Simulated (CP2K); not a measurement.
Runs of CP2K 2026.2 on MgSe. Symmetry: F-43m, No. 216, cubic system. Conventional cell: a = 5.938 Å, b = 5.938 Å, c = 5.938 Å, α = 90.00°, β = 90.00°, γ = 90.00°. Se (site symmetry -43m) is surrounded by 4 Mg at 2.57 Å. Mg (site symmetry -43m) is surrounded by 4 Se at 2.57 Å. The cell comes from a database or a generator and needn't be the stable form of this composition.

| level | potentials or basis | smearing | NGRIDS | points a segment of the path (NPOINTS) | bands added on the path | gap on the mesh (eV) | pressure (GPa) |
| --- | --- | --- | --- | --- | --- | --- | --- |
| TB-mBJ | POTENTIAL_UZH Se GTH-PBE-q6, Mg GTH-PBE-q10; TZVP-MOLOPT-PBE-GTH basis | fermi-dirac 0.1 eV | 5 | 8 | 4 | 3.01 | - |
| r2SCAN | POTENTIAL_UZH Se GTH-SCAN-q6, Mg GTH-SCAN-q10; TZVP-MOLOPT-SCAN-GTH basis | fermi-dirac 0.0259 eV | 4 | 10 | 4 | 3.17 | 0.9 |
| PBEsol | POTENTIAL_UZH Se GTH-PBE-q6, Mg GTH-PBE-q10; TZVP-MOLOPT-PBE-GTH basis | fermi-dirac 0.0259 eV | 4 | 6 | 4 | (a) | 1.6 |
| LDA | GTH_POTENTIALS Se GTH-PADE-q6, Mg GTH-PADE-q10; TZVP-MOLOPT-PBE-GTH basis | fermi-dirac 0.05 eV | 5 | 6 | 2 | (b) | -0.5 |

Alike in all rows: task band structure; no spin polarisation; cell as given; k mesh 8 × 8 × 8.

Q: Estimate the missing entries.

A: (a) 2.33; (b) 2.24.

Caveats: the basis of atomic orbitals isn't converged, which shifts pressures, moduli and gaps; the potentials were made for another functional, which shifts forces and pressure (some runs); this is a model potential without an energy functional, so only levels have meaning (some runs).

A k mesh can miss the band edges, and the runs leave out spin-orbit coupling on Se.

Wall time of the runs with 2 atoms in the input: LDA band structure, 40 s; PBEsol band structure, 76 s; r2SCAN band structure, 2.3 min; TB-mBJ band structure, 2.5 min. They ran on one thread of AMD EPYC 7R43 (Zen 3). Launch command: `OMP_NUM_THREADS=1 cp2k.psmp -i mgse_bands.inp -o mgse_bands.out`. The times give a sense of scale, and aren't a controlled comparison. The hosts were shared, so the times are rough.
